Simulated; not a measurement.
Crystal: Gd2CCl.

```
Gd Cl C
1.0
     1.84853    1.06725    6.85772
    -1.84853    1.06725    6.85772
     0.00000   -2.13450    6.85772
Gd Cl C
2 1 1
Direct
  0.22949 0.22949 0.22949
  0.77051 0.77051 0.77051
  0.00000 0.00000 0.00000
  0.50000 0.50000 0.50000
```

The cell comes from a database or a generator and needn't be the stable form of this composition.

```yaml
Program: an electronic-structure code
Task: single point
Functional: PBE
Potentials_or_basis: built-in PAW
Cutoff: "420 eV (not typed: the program's choice for these potentials)"
k_mesh: 8 × 8 × 8
Occupations: fermi-dirac, width 0.05 eV
Spin: collinear spin, ferromagnetic start
Starting_moments: "[7.0, 7.0, 0.0, 0.0] μB"
```

On this cell: pressure 0.5 GPa; largest force 0.217 eV/Å; net moment 14.23 μB per cell; site moments Gd +6.89; Cl +0.00; C -0.10 μB; band gap on the k mesh none (metal or under the smearing width).

The same run follows on a disturbed copy (atoms moved at random, drawn with an rms of 0.05 Å):

```
Gd Cl C
1.0
     1.84853    1.06725    6.85772
    -1.84853    1.06725    6.85772
     0.00000   -2.13450    6.85772
Gd Cl C
2 1 1
Cartesian
  0.0082 -0.0246 4.7164
  0.0175 -0.0170 15.8184
  0.0025 0.0007 -0.0046
  -0.0201 0.0434 10.2965
```

Task: What changes?

Result: The energy (extrapolated to zero smearing) moves by +4.3 meV/atom; pressure 0.1 GPa; largest force 0.492 eV/Å; net moment 14.22 μB per cell; site moments Gd +6.86, +6.87; Cl +0.00; C -0.10 μB; band gap on the k mesh none (metal or under the smearing width).

Forces in eV/Å, atoms in the order of the input:
```
Gd  -0.096  0.243  0.093
Gd  -0.121  0.180  0.111
Cl   0.008 -0.017 -0.021
C    0.209 -0.407 -0.182
```

Stress tensor (GPa, compression positive):
```
 0.14 -0.05  0.01
-0.05  0.04  0.12
 0.01  0.12  0.22
```

Caveats: spin-orbit coupling is left out, which moves the levels of the heavy elements; without U or exact exchange the f levels are misplaced, which can close gaps and shift moments and volumes.

Run times: of two timed runs behind this (PBE single point; inputs of 4 atoms), the shorter needed 12 s of wall time and the longer 1.8 min, on 2 threads of Intel Xeon 6975P-C (Granite Rapids). Launch command: `dft run input.yaml --threads 2 --pin off --max-ram 5120MiB --backend cpu --events-out ev --progress --plain --runs-dir out`. The hosts were shared, and the program was a development build.
